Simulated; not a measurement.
# GdTiGe (P4/nmm): the equilibrium volume

At what volume is GdTiGe (P4/nmm) free of pressure?

Method: DFT r²SCAN, scalar-relativistic, plane waves, PAW (the target; the first runs use scalar-relativistic PBE).

2 further runs of the same task are left out: 2 that didn't finish.

### Step 1. The structure to begin with

The structure is tetragonal, space group P4/nmm (No. 129). The conventional cell has a = 4.083 Å, b = 4.083 Å, c = 7.751 Å, α = 90.00°, β = 90.00°, γ = 90.00°. Gd (site symmetry 4mm) has 5 Ge at 3.01 to 3.22 Å and 4 Ti at 3.38 Å as nearest neighbours. Around Ti (site symmetry -4m2) lie 4 Ge at 2.75 Å and 4 Ti at 2.89 Å. Ge (site symmetry 4mm) has 4 Ti at 2.75 Å and 4 Gd at 3.01 Å as nearest neighbours.

Coordinates:

```xyz
6
Lattice="4.0825 0.0000 0.0000 0.0000 4.0825 0.0000 0.0000 0.0000 7.7507" Properties=species:S:1:pos:R:3 pbc="T T T"
Gd    2.0413    0.0000    5.0534
Gd    0.0000    2.0413    2.6972
Ti    0.0000    0.0000    0.0000
Ti    2.0413    2.0413    0.0000
Ge    2.0413    0.0000    1.8369
Ge    0.0000    2.0413    5.9138
```

Starting moments: Gd 7.00 μB.

### Step 2. Relaxing cell and atoms (PBE, 6×6×4 mesh)

Contents of input.yaml:

```yaml
crystal:
  lattice:
    - [4.0825183717, 0.0, 0.0]
    - [0.0, 4.0825183717, 0.0]
    - [0.0, 0.0, 7.7506646404]
  atoms:
    - { symbol: Gd, position: [0.5, 0.0, 0.652], spin: 7.0 }
    - { symbol: Gd, position: [0.0, 0.5, 0.348], spin: 7.0 }
    - { symbol: Ti, position: [0.0, 0.0, 0.0] }
    - { symbol: Ti, position: [0.5, 0.5, 0.0] }
    - { symbol: Ge, position: [0.5, 0.0, 0.237] }
    - { symbol: Ge, position: [0.0, 0.5, 0.763] }
basis:
  ecutwfc: 420
  ecutrho_ratio: 4
kpoints:
  mp_grid: { grid: [6, 6, 4] }
hamiltonian:
  xc: pbe
scf:
  occupations: { method: gaussian, width: 0.05 }
output:
  forces: true
  stress: true
  eigenvalues: true
  populations: true
magnetization:
  spin_polarized: true
relax:
  f_tol: 0.03
  max_steps: 60
  cell: { stress_tol: 0.3 }
```

On the command line:

```console
$ dft run input.yaml --threads 4 --pin off --max-ram 8192MiB --backend cpu --events-out ev --progress --plain --runs-dir out
```

Log:

```text
Warning: RAYON_NUM_THREADS=4 ignored (pool sized by the plan → 4); use --threads N
Gd: projections on atomic orbitals take those of the free atom [Kr 4d10] 4f7 5s2 5p6 5d1 6s2, of charge +0.00 (hamiltonian.pseudopotentials.projection_atoms); the dataset's partial waves leave at most 2.5e-4 of an orbital's norm unspanned inside its sphere
Engine: dft, x86_64-unknown-linux-gnu
Pseudopotentials: kind: paw
Pseudopotential: Gd, paw, valence charge 18, recommended cutoff 420 eV (normal), Gd.paw
Pseudopotential: Ti, paw, valence charge 12, recommended cutoff 420 eV (normal), Ti.paw
Pseudopotential: Ge, paw, valence charge 14, recommended cutoff 420 eV (normal), Ge.paw
Functional definition: PBE
  parameter kappa = 0.804
  parameter beta = 0.06672455060314922
  exchange = pbe_x(kappa = kappa, mu = beta*pi^2/3)
  correlation = pbe_c(beta = beta)
Crystal: 6 atoms, lattice volume = 129.180 Å³
Basis set: ecut = 420 eV, 2497 PW (Γ), exchange–correlation on 60×60×108 points (8 copies of the dense FFT grid, shifted against one another)
Bands: 62, of which v1, the nominal top of the filled ones, is band 44 counted from 1 (43 counted from 0)
Symmetry: 16 space group operations
Space group: P4/nmm (ITA 129), of the structure as read, at distance tolerance 5.1e-5 Å
Magnetic group: BNS 129.411 (UNI 1071), of the structure as read, at distance tolerance 5.1e-5 Å
k-points: 30 of 144
Non-local potential: Gd, projectors of the file, l = 0: 3, l = 1: 2, l = 2: 2, l = 3: 3
Non-local potential: Ti, projectors of the file, l = 0: 3, l = 1: 2, l = 2: 3, l = 3: 1
Non-local potential: Ge, projectors of the file, l = 0: 2, l = 1: 2, l = 2: 3, l = 3: 1
PAW form: soft (Blöchl's): semilocal exchange-correlation on the pseudo side does not see the compensation charge
PAW one-centre angular grid: Gd, 590 points (default); XC on 64 Gauss nodes
PAW one-centre angular grid: Ti, 590 points (default); XC on 64 Gauss nodes
PAW one-centre angular grid: Ge, 590 points (default); XC on 64 Gauss nodes
Initial density: superposition of atomic densities (chi_scale 0.1, normalization cell, long waves kept (reshape's long-wave potential 0.14 eV rms))
Starting moments: Σ|m| = 14 μB on 2 of 6 sites
Initial wavefunctions: pseudopotential atomic-orbital guess
Functional: x = pbe(κ = 0.804, μ = 0.2195149727645171), c = pbe(β = 0.06672455060314922)
SCF iter   1: F=—  HF=-32259.063351 eV  |F-HF|=—  |Δ(HF+E_count)|=         —  Δρ=3.80e-2 (↑3.80e-2 ↓3.11e-2)  dr2=1.61e1  dr2_m=1.40e-1  M=14.086 μB ∫|m|=14.407 μB  β_m=0.30  ethr=3.10e-3  ⟨swp⟩=6.0  Hψ=13911  notcnv=0  defer=3
Mixer restart at iter 1: flushing history
preconditioner: auto → Kerker (q_TF=auto, 2.559 Å⁻¹)  [metal: Δε(μ)=0.013 eV  Ē_g=13.123 eV  σ=0.050 eV  W_gap=0.14  n_scr=38 (ndim 8)  ℏωp=26.9 eV  f_vac=0.000  D(μ)=11.52/eV (n_scr^D=148)]
spin=Collinear: Kerker preconditioning applied to the charge; magnetization (m = ρ↑ − ρ↓) channel mixes plain (no charge-response kernel on spin).
SCF iter   2: F=—  HF=-32257.584628 eV  |F-HF|=—  |Δ(HF+E_count)|=    1.48e0  Δρ=1.83e-2 (↑1.65e-2 ↓1.83e-2)  dr2=1.16e0  dr2_m=1.24e-1  M=14.057 μB ∫|m|=14.599 μB  β_m=0.34  ethr=3.10e-3  ⟨swp⟩=3.9  Hψ=8134  notcnv=0  defer=289
SCF iter   3: F=—  HF=-32257.499386 eV  |F-HF|=—  |Δ(HF+E_count)|=   8.52e-2  Δρ=1.50e-2 (↑1.19e-2 ↓1.50e-2)  dr2=5.84e-1  dr2_m=9.35e-2  M=14.075 μB ∫|m|=14.757 μB  β_m=0.37  ethr=1.32e-3  ⟨swp⟩=2.0  Hψ=4785  notcnv=0  defer=284
SCF iter   4: F=—  HF=-32257.645711 eV  |F-HF|=—  |Δ(HF+E_count)|=   1.46e-1  Δρ=1.12e-2 (↑5.81e-3 ↓1.12e-2)  dr2=2.55e-1  dr2_m=4.86e-2  M=14.119 μB ∫|m|=15.147 μB  β_m=0.52  ethr=6.63e-4  ⟨swp⟩=2.5  Hψ=5788  notcnv=0  defer=284
SCF iter   5: F=—  HF=-32257.872682 eV  |F-HF|=—  |Δ(HF+E_count)|=   2.27e-1  Δρ=4.91e-3 (↑3.46e-3 ↓4.91e-3)  dr2=5.02e-2  dr2_m=1.27e-2  M=14.162 μB ∫|m|=15.758 μB  β_m=0.68  ethr=2.90e-4  ⟨swp⟩=2.8  Hψ=7623  notcnv=0  defer=294
SCF iter   6: F=—  HF=-32257.895007 eV  |F-HF|=—  |Δ(HF+E_count)|=         —  Δρ=2.61e-3 (↑2.61e-3 ↓1.43e-3)  dr2=1.46e-2  dr2_m=4.21e-3  M=14.090 μB ∫|m|=16.139 μB  β_m=0.68  ethr=5.70e-5  ⟨swp⟩=2.7  Hψ=7668  notcnv=0  defer=328
Mixer restart at iter 6: flushing history
SCF iter   7: F=—  HF=-32257.895732 eV  |F-HF|=—  |Δ(HF+E_count)|=   7.25e-4  Δρ=1.50e-3 (↑1.50e-3 ↓1.10e-3)  dr2=8.12e-3  dr2_m=1.70e-3  M=14.056 μB ∫|m|=16.193 μB  β_m=0.84  ethr=1.66e-5  ⟨swp⟩=2.5  Hψ=6287  notcnv=0  defer=334
SCF iter   8: F=—  HF=-32257.896919 eV  |F-HF|=—  |Δ(HF+E_count)|=   1.19e-3  Δρ=4.85e-4 (↑4.50e-4 ↓4.85e-4)  dr2=7.42e-4  dr2_m=9.58e-5  M=14.004 μB ∫|m|=16.253 μB  β_m=0.77  ethr=9.23e-6  ⟨swp⟩=2.0  Hψ=6900  notcnv=0  defer=328
SCF iter   9: F=—  HF=-32257.896915 eV  |F-HF|=—  |Δ(HF+E_count)|=   4.24e-6  Δρ=2.51e-4 (↑2.09e-4 ↓2.51e-4)  dr2=3.05e-4  dr2_m=2.03e-5  M=13.987 μB ∫|m|=16.267 μB  β_m=0.72  ethr=8.43e-7  ⟨swp⟩=2.0  Hψ=6757  notcnv=0  defer=329
SCF iter  10: F=—  HF=-32257.897124 eV  |F-HF|=—  |Δ(HF+E_count)|=   2.09e-4  Δρ=2.18e-4 (↑8.97e-5 ↓2.18e-4)  dr2=2.94e-4  dr2_m=1.27e-5  M=13.982 μB ∫|m|=16.268 μB  β_m=0.86  ethr=3.47e-7  ⟨swp⟩=2.0  Hψ=5102  notcnv=0  defer=328
SCF iter  11: F=—  HF=-32257.897228 eV  |F-HF|=—  |Δ(HF+E_count)|=   1.04e-4  Δρ=1.30e-4 (↑9.19e-5 ↓1.30e-4)  dr2=1.94e-4  dr2_m=6.58e-6  M=13.977 μB ∫|m|=16.271 μB  β_m=0.93  ethr=3.34e-7  ⟨swp⟩=2.5  Hψ=5868  notcnv=0  defer=328
SCF iter  12: F=—  HF=-32257.897189 eV  |F-HF|=—  |Δ(HF+E_count)|=   3.85e-5  Δρ=7.35e-5 (↑6.04e-5 ↓7.35e-5)  dr2=1.74e-5  dr2_m=2.45e-7  M=13.973 μB ∫|m|=16.277 μB  β_m=0.76  ethr=2.20e-7  ⟨swp⟩=2.0  Hψ=5779  notcnv=0  defer=328
SCF iter  13: F=—  HF=-32257.897195 eV  |F-HF|=—  |Δ(HF+E_count)|=   5.23e-6  Δρ=3.19e-5 (↑1.54e-5 ↓3.19e-5)  dr2=2.26e-6  dr2_m=3.54e-7  M=13.973 μB ∫|m|=16.277 μB  β_m=0.88  ethr=1.97e-8  ⟨swp⟩=2.0  Hψ=6377  notcnv=0  defer=328
SCF iter  14: F=—  HF=-32258.353238 eV  |F-HF|=—  |Δ(HF+E_count)|=         —  Δρ=2.65e-2 (↑2.64e-2 ↓2.65e-2)  dr2=9.52e-4  dr2_m=8.28e-1  M=16.140 μB ∫|m|=16.223 μB  β_m=1.00  ethr=2.57e-9  ⟨swp⟩=2.0  Hψ=6267  notcnv=0  defer=328
Mixer restart at iter 14: flushing history
SCF iter  15: F=—  HF=-32257.851361 eV  |F-HF|=—  |Δ(HF+E_count)|=   5.02e-1  Δρ=1.84e-3 (↑1.84e-3 ↓1.82e-3)  dr2=1.63e-4  dr2_m=3.94e-3  M=16.094 μB ∫|m|=16.233 μB  β_m=0.88  ethr=5.68e-5  ⟨swp⟩=2.9  Hψ=7404  notcnv=0  defer=338
SCF iter  16: F=—  HF=-32257.860036 eV  |F-HF|=—  |Δ(HF+E_count)|=   8.67e-3  Δρ=1.08e-3 (↑1.05e-3 ↓1.08e-3)  dr2=1.38e-4  dr2_m=1.32e-3  M=16.165 μB ∫|m|=16.320 μB  β_m=0.94  ethr=1.85e-7  ⟨swp⟩=3.1  Hψ=7921  notcnv=0  defer=317
SCF iter  17: F=—  HF=-32257.862221 eV  |F-HF|=—  |Δ(HF+E_count)|=         —  Δρ=5.49e-4 (↑5.49e-4 ↓5.42e-4)  dr2=3.64e-5  dr2_m=3.42e-4  M=16.192 μB ∫|m|=16.356 μB  ethr=1.57e-7  ⟨swp⟩=2.7  Hψ=6995  notcnv=0  defer=324
Mixer restart at iter 17: flushing history
SCF iter  18: F=—  HF=-32257.897201 eV  |F-HF|=—  |Δ(HF+E_count)|=         —  Δρ=1.09e-5 (↑1.09e-5 ↓4.43e-6)  dr2=2.47e-7  dr2_m=4.05e-8  M=13.974 μB ∫|m|=16.276 μB  β_m=0.94  ethr=2.57e-9  ⟨swp⟩=3.5  Hψ=9969  notcnv=0  defer=302
SCF iter  19: F=—  HF=-32257.897202 eV  |F-HF|=—  |Δ(HF+E_count)|=   6.66e-7  Δρ=6.84e-6 (↑6.84e-6 ↓4.56e-6)  dr2=9.49e-7  dr2_m=4.42e-9  M=13.974 μB ∫|m|=16.276 μB  β_m=0.97  ethr=2.81e-10  ⟨swp⟩=2.1  Hψ=6958  notcnv=0  defer=302  recentre
SCF iter  20: F=—  HF=-32257.897202 eV  |F-HF|=—  |Δ(HF+E_count)|=   1.16e-8  Δρ=6.71e-6 (↑6.71e-6 ↓4.54e-6)  dr2=9.35e-7  dr2_m=4.18e-9  M=13.974 μB ∫|m|=16.276 μB  β_m=0.99  ethr=2.81e-10  ⟨swp⟩=1.0  Hψ=3720  notcnv=0  defer=302
SCF iter  21: F=—  HF=-32257.897201 eV  |F-HF|=—  |Δ(HF+E_count)|=   1.90e-7  Δρ=6.40e-6 (↑6.40e-6 ↓5.27e-6)  dr2=7.70e-7  dr2_m=2.94e-9  M=13.974 μB ∫|m|=16.276 μB  β_m=0.95  ethr=2.81e-10  ⟨swp⟩=2.0  Hψ=5750  notcnv=0  defer=302
SCF iter  22: F=—  HF=-32257.897201 eV  |F-HF|=—  |Δ(HF+E_count)|=   1.18e-7  Δρ=5.51e-6 (↑4.84e-6 ↓5.51e-6)  dr2=8.20e-7  dr2_m=1.88e-9  M=13.974 μB ∫|m|=16.276 μB  β_m=0.98  ethr=2.81e-10  ⟨swp⟩=2.1  Hψ=5293  notcnv=0  defer=302
SCF iter  23: F=—  HF=-32257.897201 eV  |F-HF|=—  |Δ(HF+E_count)|=   1.57e-7  Δρ=6.69e-6 (↑3.87e-6 ↓6.69e-6)  dr2=7.26e-7  dr2_m=4.81e-9  M=13.974 μB ∫|m|=16.277 μB  β_m=0.84  ethr=2.81e-10  ⟨swp⟩=1.4  Hψ=3803  notcnv=0  defer=302
SCF iter  24: F=—  HF=-32257.897201 eV  |F-HF|=—  |Δ(HF+E_count)|=   1.39e-7  Δρ=5.40e-6 (↑3.48e-6 ↓5.40e-6)  dr2=5.78e-7  dr2_m=2.83e-9  M=13.974 μB ∫|m|=16.277 μB  β_m=0.92  ethr=2.81e-10  ⟨swp⟩=1.9  Hψ=4003  notcnv=0  defer=302
SCF iter  25: F=—  HF=-32257.897202 eV  |F-HF|=—  |Δ(HF+E_count)|=   1.59e-7  Δρ=1.86e-6 (↑1.36e-6 ↓1.86e-6)  dr2=7.03e-8  dr2_m=6.91e-10  M=13.974 μB ∫|m|=16.276 μB  β_m=0.95  ethr=2.81e-10  ⟨swp⟩=2.0  Hψ=4558  notcnv=0  defer=302
SCF iter  26: F=-32257.897202 eV  HF=-32257.897202 eV  |F-HF|=9.41e-9  |Δ(HF+E_count)|=   1.83e-8  Δρ=9.79e-7 (↑8.08e-7 ↓9.79e-7)  dr2=4.96e-9  dr2_m=1.17e-10  M=13.974 μB ∫|m|=16.276 μB  ethr=7.99e-11  ⟨swp⟩=9.6  Hψ=18315  notcnv=0
SCF 1 converged in 26 iterations: F = -32257.897202 eV  dr2 = 4.96e-9
relax step   1: F+E_penalty+E_count = -32257.89720164 eV  Δ(F+E_penalty+E_count) = +0.000e0 eV  max|allowed force component| = 4.592e-2 eV/Å  Δτ_max = 0.0000 Å  P = -0.088 GPa  Ω = 129.180 Å³  (26 SCF iters, dr2 threshold 1.00e-7 eV, accepted)
[... 21 lines left out ...]
relax step   2: F+E_penalty+E_count = -32257.89948014 eV  Δ(F+E_penalty+E_count) = -2.278e-3 eV  max|allowed force component| = 3.074e-2 eV/Å  Δτ_max = 0.0126 Å  P = +0.091 GPa  Ω = 129.193 Å³  energy of the carried Pulay correction = -2.481e-6 eV  (11 SCF iters, dr2 threshold 4.94e-7 eV, accepted)
[... 16 lines left out ...]
relax step   3: F+E_penalty+E_count = -32257.89981111 eV  Δ(F+E_penalty+E_count) = -3.310e-4 eV  max|allowed force component| = 1.015e-2 eV/Å  Δτ_max = 0.0063 Å  P = -0.025 GPa  Ω = 129.236 Å³  energy of the carried Pulay correction = -1.063e-5 eV  (11 SCF iters, dr2 threshold 5.90e-8 eV, accepted)
[... 20 lines left out ...]
relax step   4: F+E_penalty+E_count = -32257.89980960 eV  Δ(F+E_penalty+E_count) = +1.516e-6 eV  max|allowed force component| = 1.004e-2 eV/Å  Δτ_max = 0.0000 Å  P = -0.025 GPa  Ω = 129.236 Å³  stress off target by 5.60e-2 GPa  SCF on the basis re-selected at this cell (its energy is not comparable with the rows above)  (13 SCF iters)
basis re-selected at this cell: Δ(F+E_penalty+E_count) = +1.516e-6 eV, ΔP = +0.000 GPa vs the last step (what re-selecting the basis moved, of the pressure what is left beyond the Pulay correction that the steps carried, after the strain that the cell walked since its last selection, with what the two solves' SCF thresholds leave and, on support functions, any second-order correction that the steps lacked; it is no measure of the basis error at this ecutwfc). This SCF's stress stands 5.60e-2 GPa from its target on what of the cell is left free (relax.cell.stress_tol is 3.00e-1 GPa) and its largest allowed force component is 1.00e-2 eV/Å (relax.f_tol is 3.00e-2 eV/Å): within both
SCF converged after 13 iterations
Magnetization: 13.9591 μB (50.9795 up, 37.0205 down)
Absolute magnetization: 16.2847 μB (∫|ρ↑−ρ↓|, with the PAW one-centre terms)
Spin contamination: 0.9754 ħ² per cell (⟨S²⟩ above its minimum at these occupations)
Per-site moments (μB) at R_I (Å): [(7.135747288633166, 1.2401182607990293), (7.135747288633169, 1.2401182607990293), (-0.42816608104896076, 1.1317497229004878), (-0.4281660810489607, 1.1317497229004878), (-0.03357146236828385, 1.1317497229004878), (-0.033571462368284385, 1.1317497229004883)]
Free energy (F): -32257.899810 eV
Harris-Foulkes:  -32257.899810 eV  (|F-HF|=1.75e-10)
Internal energy: -32257.894208 eV  (E = F + TS)
E sigma→0 (E₀):  -32257.897009 eV
Entropy (-TS):   -0.005602 eV (-0.934 meV/atom)
Fermi energy:    12.827990 eV
--- Per-component energies (eV) ---
  E_band       = -508.129772
  E_kinetic    = 1578.257434
  E_local      = -10055.854014  (includes V_loc(G=0)·N_el)
  E_nonlocal   = 1429.152610
  E_hartree    = 4299.522521
  E_xc         = -816.218209
  E_vxc        = -883.800896  (∫ρ·V_xc dr)
  E_paw        = -19033.118518  (= ΣΔE_a)
  E_vpaw       = -1174.930612  (= ΣTr[D̂ρ^β])
  E_aug_tail   = 0.000834  (compensation charges beyond the density's cutoff)
  E_ewald      = -9659.636866
  E_smearing   = -0.005602  (= −TS)
  E_closure    = 0.000000  (closes the sum)
  Σ components = -32257.899810   (vs F -32257.899810, Δ=0.00e0)
--- Forces (eV/Å), atoms counted from 1 ---
  atom   1  Gd    -0.00000000     0.00000000     0.01004477
  atom   2  Gd     0.00000000     0.00000000    -0.01004477
  atom   3  Ti     0.00000000     0.00000000     0.00000000
  atom   4  Ti     0.00000000     0.00000000    -0.00000000
  atom   5  Ge     0.00000000     0.00000000     0.00083699
  atom   6  Ge     0.00000000     0.00000000    -0.00083699
  max |Σ_I F_I| component: 4.16e-17 eV/Å
--- Stress (GPa, compression-positive) ---
       -0.009027       0.000000       0.000000
        0.000000      -0.009027       0.000000
        0.000000       0.000000      -0.056031
  P = ⅓ Tr σ = -0.0247 GPa (-0.247 kbar)
--- Band table (eV; the first three rows and the last of 60) ---
  k-point 0 ↑: bands = ["-43.6670", "-43.5768", "-31.9407", "-31.9138", "-20.0454", "-20.0454", "-19.9633", "-19.8688", "-19.7100", "-19.7100", "-10.6187", "-10.6187", "-10.6179", "-10.6175", "-10.6173", "-10.6172", "-10.6172", "-10.6152", "-10.6120", "-10.6055", "-9.4272", "-9.3946", "-9.3946", "-9.2758", "-9.2758", "-9.2558", "3.5951", "4.5451", "8.4696", "8.4862", "8.4862", "8.5006", "8.5006", "8.5048", "8.5226", "8.5280", "8.5299", "8.5505", "8.5505", "8.5540", "8.5540", "8.5645", "8.7780", "10.4960", "11.3340", "11.3340", "11.6346", "11.9067", "12.4904", "12.7209", "12.8861", "12.8861", "13.5085", "14.2779", "14.2779", "14.6580", "15.1547", "15.3029", "15.6853", "15.6853", "15.9654", "16.2535"]
[... 3 lines left out ...]
--- Relaxed structure (3 steps of the walk, 3 accepted, 1 SCFs on fresh bases) ---
  F+E_penalty+E_count = -32257.89980960 eV   max|allowed force component| = 1.004e-2 eV/Å   (the final SCF, on the basis selected at the relaxed cell)
  cell:  # Å, volume = 129.2362 Å³
    - [4.070161538807068, 1.944226683162926e-35, 0.0]
    - [1.944226683162926e-35, 4.070161538807068, 0.0]
    - [0.0, 0.0, 7.801193180051659]
  atoms:
    - { symbol: Gd, position: [0.49999999999999994, -5.528325773679193e-37, 0.652742734938854] }
    - { symbol: Gd, position: [5.251909484995233e-36, 0.49999999999999994, 0.34725726506114585] }
    - { symbol: Ti, position: [-1.1701622887620958e-35, -1.4742202063144513e-36, 7.46053642477161e-20] }
    - { symbol: Ti, position: [0.49999999999999994, 0.49999999999999994, 7.46053642477161e-20] }
    - { symbol: Ge, position: [0.49999999999999994, 0.0, 0.23587469893045757] }
    - { symbol: Ge, position: [4.146244330259393e-36, 0.49999999999999994, 0.7641253010695424] }
--- Löwdin populations: 6 sites ---
  site symbol       q [e]    m [muB]
     0     Gd     17.7690     7.5619
     1     Gd     17.7690     7.5619
     2     Ti     11.4334    -0.5444
     3     Ti     11.4334    -0.5444
     4     Ge     14.6420    -0.0454
     5     Ge     14.6420    -0.0454
  spilling = 0.003536 (of n_electrons = 88.000000)
```

It took 48 s on 4 threads of Intel Xeon Platinum 8488C (Sapphire Rapids), shared host; peak memory 1 GiB.

The steps of the relaxation:

```
step  energy from step 1 (meV/atom)  largest force component (eV/Å)  pressure (GPa)  volume (Å³/atom)
   1                            0.0                           0.046           -0.09            21.530
   2                           -0.4                           0.031            0.09            21.532
   3                           -0.4                           0.010           -0.02            21.539
   4                           -0.4                           0.010           -0.02            21.539
```

Step 1 is the start. Step 4 repeats the geometry before it on a plane-wave basis chosen anew for the final cell, which leaves the energy as it was. The run keeps the 16 symmetry operations that it found, so it can't reach a distortion that breaks them.

Result: volume 21.539 Å³/atom, pressure -0.02 GPa, metallic, moments in the atoms' spheres Gd 7.14; Ti -0.43 μB.

(Continued in part 2 of 3.)
